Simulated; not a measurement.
## Convergence test, BRh

All numbers below come from DFT PBE, scalar-relativistic, plane waves, PAW.

```
CELL_PARAMETERS angstrom
3.35655 0.00364 -0.01939
-1.67512 2.93436 -0.00890
-0.02351 -0.02603 4.10880
ATOMIC_POSITIONS crystal
B 0.99792 0.97983 0.99565
B 0.00794 0.99039 0.49274
Rh 0.69520 0.33280 0.75487
Rh 0.33292 0.69060 0.22163
```

The Γ-centred k-mesh is 10×10×8. The occupation rule is Gaussian smearing, 0.1 eV, the spin treatment is unpolarised and the valence charge of the PAW sets is B 3, Rh 17.

The atoms stay fixed while the plane-wave cutoff is varied. ΔE is the energy extrapolated to zero smearing, less that of the reference run (600 eV). The cell was strained and its atoms displaced at random, so that forces don't vanish. Pressure is positive in compression and holds a correction for the finite cutoff (Pulay stress).

(1) One run gave ΔE = 5369 meV/atom and P = -0.85 GPa. Which plane-wave cutoff did it use, of 200, 250, 300, 350, 420?

Answers

(1) 200 eV. All runs:

```
cutoff (eV)  ΔE (meV/atom) P (GPa) largest change of a force component (eV/Å) plane waves at Γ
        200           5369    -0.85                                       0.974               253
        250            903     7.72                                       0.165               375
        300            118     8.66                                       0.042               483
        350           13.8     7.56                                       0.006               595
        420           2.24     7.33                                       0.002               793
        600           0.00     7.29                                       0.000              1367
```

Time and hardware: 6 timed runs behind this (PBE single point; inputs of 4 atoms) needed 3.4 to 11 s of wall time each (median 5.2 s), on 2 threads (processor not recorded). The program was a development build.
